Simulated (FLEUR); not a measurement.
# Au: equation of state with PW91

The system is Au.

```xyz
1
Lattice="0.0000 2.0350 2.0350 2.0350 0.0000 2.0350 2.0350 2.0350 0.0000" Properties=species:S:1:pos:R:3 pbc="T T T"
Au    0.0000    0.0000    0.0000
```

```
Program             : FLEUR MaX-R8.1 (later development tree)
Task                : equation of state
Functional          : PW91
Potentials or basis : all-electron
Basis               : FLAPW
Kmax                : 4.1 1/bohr
k mesh              : 11 × 11 × 11
Occupations         : fermi-dirac, width 0.05 eV
Spin                : no spin polarisation
```

```json
{
 "Equilibrium volume": "17.98 Å³/atom (rough: see the caveat)",
 "Bulk modulus": "144 GPa (rough)"
}
```

Energy against volume, from the lowest point:
| volume (Å³/atom) | energy (meV/atom) |
| --- | --- |
| 15.843 | 150.58 |
| 16.181 | 101.81 |
| 16.855 | 36.26 |
| 17.529 | 5.00 |
| 17.866 | 0.00 |

Caveat: the minimum lies near or beyond the end of the volumes run. Spin-orbit coupling is left out, which matters for the levels of Au.
